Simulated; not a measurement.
# ZnCdTe2: the cost of one run

Program: an electronic-structure code. PAW datasets, plane waves, zero pressure. Computed at 0 K without zero-point motion; spin polarisation is off.

### Step 1. The structure to begin with

The symmetry is R3m (No. 160, trigonal); conventional cell a = 4.533 Å, c = 22.200 Å, 32.92 Å³ an atom. Near Zn stand 4 Te at 2.67–2.74 Å; near Cd stand 4 Te at 2.82–2.87 Å; near Te stand 3 Zn at 2.74 Å and 1 Cd at 2.87 Å; near Te stand 1 Zn at 2.67 Å and 3 Cd at 2.82 Å.

The structure in full:

```xyz
4
Lattice="2.2666 1.3086 7.3999 -2.2666 1.3086 7.3999 0.0000 -2.6173 7.3999" Properties=species:S:1:pos:R:3 pbc="T T T"
Zn    0.0000    0.0000   11.1045
Cd    0.0000    0.0000   22.1863
Te    0.0000    0.0000   19.3211
Te    0.0000    0.0000    8.4374
```

### Step 2. PBE: cell and atoms

File input.yaml:

```yaml
crystal:
  lattice:
    - [2.266627103, 1.3086377681, 7.3999045717]
    - [-2.266627103, 1.3086377681, 7.3999045717]
    - [0.0, -2.6172755361, 7.3999045717]
  atoms:
    - { symbol: Zn, position: [0.500207, 0.500207, 0.500207] }
    - { symbol: Cd, position: [0.999394, 0.999394, 0.999394] }
    - { symbol: Te, position: [0.87033, 0.87033, 0.87033] }
    - { symbol: Te, position: [0.380069, 0.380069, 0.380069] }
kpoints:
  mp_grid: { grid: [6, 6, 6] }
hamiltonian:
  xc: pbe
scf:
  occupations: { method: fermi_dirac, width: 0.02 }
relax:
  f_tol: 0.005
  cell: {}
```

Command:

```bash
$ dft run input.yaml --threads 2 --pin off --max-ram 2211MiB --backend cpu --events-out ev --progress --plain --runs-dir out
```

Q: Estimate wall time and peak memory on 2 threads of Arm Neoverse V1, shared host.

About 29 s, with a peak of 0.46 GiB.
